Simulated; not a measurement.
# ZrSc: the effect of target pressure

ZrSc:

```
Zr Sc
1.0
     3.28285    0.00000    0.00000
    -1.64142    2.84303    0.00000
     0.00000    0.00000    5.15501
Zr Sc
1 1
Direct
  0.66667 0.33333 0.00000
  0.00000 0.00000 0.50000
```

The cell comes from a database or a generator and needn't be the stable form of this composition.

Alike in all runs:

```yaml
Program: an electronic-structure code
Task: relaxation of cell and atoms
Functional: PBE
Potentials_or_basis: built-in PAW
Cutoff: "420 eV (not typed: the program's choice for these potentials)"
k_mesh: 9 × 9 × 5
Occupations: fermi-dirac, width 0.05 eV
Spin: no spin polarisation
```

Each run relaxes the cell or the atoms first.

```csv
target pressure,relaxed volume (Å³/atom)
0 GPa,?
2 GPa,23.18
5 GPa,22.38
10 GPa,21.26
20 GPa,19.50
30 GPa,18.15
```

Problem. What does the run with target pressure 0 GPa give?

Solution. Relaxed volume 23.79 Å³/atom.

Worked out: In Murnaghan's law V^(-B') rises as a straight line in P. The other rows fit best with B' = 2.5, V0 = 23.76 Å³/atom and B0 = 78 GPa, which gives 23.76 Å³/atom at 0 GPa, against the run's 23.79.

Caveats: the plane-wave basis is chosen anew once the cell has moved, so the energies of steps on either side of that aren't comparable; the volume moved by over 15 % (some runs).

Timing: 6 timed runs behind this (PBE cell relaxation; inputs of 2 atoms) needed 5.8 to 10 s of wall time each (median 7.9 s), on 2 threads of Intel Xeon Platinum 8375C (Ice Lake). Launch command: `dft run input.yaml --threads 2 --pin off --max-ram 5632MiB --backend cpu --events-out ev --progress --plain --runs-dir out`. The hosts were shared, so the times are rough. The program was a development build.
